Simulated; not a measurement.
# One cell of ScCuO2 at two levels

```
Cu Sc O
1.0
     3.24284    0.00000    0.00000
    -1.62142    2.80839    0.00000
     0.00000    0.00000   11.50316
Cu Sc O
2 2 4
Direct
  0.33330 0.66670 0.25000
  0.66660 0.33330 0.75000
  0.00000 0.00000 0.00000
  0.00000 0.00000 0.50000
  0.33330 0.66670 0.08941
  0.66660 0.33330 0.58941
  0.33330 0.66670 0.41059
  0.66670 0.33340 0.91059
```

First run. Method: r2SCAN, PAW datasets, plane waves to 500 eV, 8×8×2 Γ-centred mesh, fermi-dirac occupations of width 0.100 eV. Spin: collinear.

Second run. Method: r2SCAN with U_eff = 5.52 eV on Cu d (atomic projectors), PAW datasets, plane waves to 500 eV, 9×9×3 Γ-centred mesh, fermi-dirac occupations of width 0.010 eV. Spin: none. Both are single points on the same atoms.

**Question.** How do the results differ?

**Answer.** The two runs give:

```
                   quantity  r2SCAN  r2SCAN + U
gap over mesh and path (eV)    2.58        3.49
             pressure (GPa)    -4.6        -3.7
       largest force (eV/Å)    0.07        0.23
     Bader charge of Cu (e)   +0.58       +0.56
     Bader charge of Sc (e)   +2.10       +2.11
      Bader charge of O (e)   -1.34       -1.33
```

The gap opens by 0.91 eV.

Origin of the cell: a database entry at a slightly scaled volume.

Caveats: first run, the input typed no starting moments; the cell is not relaxed; each run has its own k mesh, so differences hold the mesh's error too; each U was drawn from a range, not fitted or computed; pressure is positive in compression.

Run times: of two timed runs behind this (inputs of 8 atoms), the shorter took 1.7 min of wall time and the longer 2.5 min, on one thread (processor not recorded). The program was a development build.
